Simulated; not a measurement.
# Compressing ZrCu

All numbers below come from DFT PBEsol, scalar-relativistic, plane waves, PAW. Run with 420 eV cutoff, 14×14×14 k-mesh, Gaussian smearing of 0.10 eV, no spin polarisation.

Reference structure (relaxed):

```xyz
2
Lattice="3.2251 0.0000 0.0000 0.0000 3.2251 0.0000 0.0000 0.0000 3.2251" Properties=species:S:1:pos:R:3 pbc="T T T"
Zr    1.6125    1.6125    1.6125
Cu    0.0000    0.0000    0.0000
```

Cell and atoms are relaxed at each pressure within the symmetry of the start, at zero temperature, so transitions that lower the symmetry aren't seen. The k-mesh given is that at zero pressure and may differ at others.

Question: Give the structure at -3 GPa.

Answer:
```xyz
2
Lattice="3.2510 0.0000 0.0000 0.0000 3.2510 0.0000 0.0000 0.0000 3.2510" Properties=species:S:1:pos:R:3 pbc="T T T"
Zr    1.6255    1.6255    1.6255
Cu    0.0000    0.0000    0.0000
```
Symmetry: Pm-3m, No. 221, cubic system. Conventional cell: a = 3.251 Å, b = 3.251 Å, c = 3.251 Å, α = 90.00°, β = 90.00°, γ = 90.00°. Zr (site symmetry m-3m) has 8 Cu at 2.82 Å as nearest neighbours. Cu (site symmetry m-3m) has 8 Zr at 2.82 Å as nearest neighbours.

Run times: 7 of the runs behind this (inputs of 2 atoms) took 6.4 to 26 s of wall time each (median 7.5 s), on one thread (processor not recorded). Of these: PBEsol cell relaxation, 26 s. The program was a development build.
